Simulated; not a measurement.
# CdAg: a single-point run

Wanted: a converged single-point run for CdAg, and a check of what comes out. The structure is shown as the input types it.

Method: DFT, PBE, PAW with the program's default frozen-core files, fully relativistic files with spin-orbit coupling.

2 further runs of the same task are left out: 2 that didn't finish.

## 1. Starting point

The structure is cubic, space group Pm-3m (No. 221). Conventional cell: a = 3.353 Å, b = 3.353 Å, c = 3.353 Å, α = 90.00°, β = 90.00°, γ = 90.00°. Cd (site symmetry m-3m) is surrounded by 8 Ag at 2.90 Å. Ag (site symmetry m-3m) has 8 Cd at 2.90 Å as nearest neighbours.

As a file:

```
CELL_PARAMETERS angstrom
3.35272 0.00000 0.00000
0.00000 3.35272 0.00000
0.00000 0.00000 3.35272
ATOMIC_POSITIONS crystal
Cd 0.50000 0.50000 0.50000
Ag 0.00000 0.00000 0.00000
```

## 2. The calculation

The input, input.yaml:

```yaml
crystal:
  lattice:
    - [3.3527165, 0.0, 0.0]
    - [0.0, 3.3527165, 0.0]
    - [0.0, 0.0, 3.3527165]
  atoms:
    - { symbol: Cd, position: [0.5, 0.5, 0.5] }
    - { symbol: Ag, position: [0.0, 0.0, 0.0] }
kpoints:
  mp_grid: { grid: [11, 11, 11] }
  band_path:
    path:
      - [0.0, 0.0, 0.0]
      - [0.0, 0.5, 0.0]
      - [0.5, 0.5, 0.0]
      - [0.0, 0.0, 0.0]
      - [0.5, 0.5, 0.5]
      - [0.0, 0.5, 0.0]
      - [0.5, 0.5, 0.5]
      - [0.5, 0.5, 0.0]
    npoints: 5
scf:
  occupations: { method: fermi_dirac, width: 0.05 }
  mixing: { algorithm: anderson, beta: 0.001, ndim: 1 }
  max_iter: 50
hamiltonian:
  xc: pbe
  pseudopotentials: { kind: paw_fr }
output:
  forces: true
  stress: true
  eigenvalues: true
  efg: { contact_densities: true }
magnetization:
  noncollinear: true
  spin_orbit: true
```

The run is started by

```bash
> dft run input.yaml --threads 1 --pin off --max-ram 2048MiB --backend cpu --events-out ev --progress --plain --runs-dir out
```

What happens when this is run?

This run ends as converged. That alone doesn't make the input a sound one.

Look at the input: scf.mixing.algorithm is anderson; scf.mixing.beta is 0.001; scf.mixing.ndim is 1. The risk: mixing too weak. The residual crept for many cycles and then fell at once, which so weak a step can't do by itself: the program changed its mixing. Several mixing settings were changed at once, so this run can't tell how much each is to blame.

To check: delete scf.mixing.algorithm, scf.mixing.beta and scf.mixing.ndim (the default then holds).

Time and hardware: of two timed runs behind this (inputs of 2 atoms), the shorter took 47 s of wall time and the longer 3.8 min, on one thread of Arm Neoverse N1. The hosts were shared, and the program was a development build.
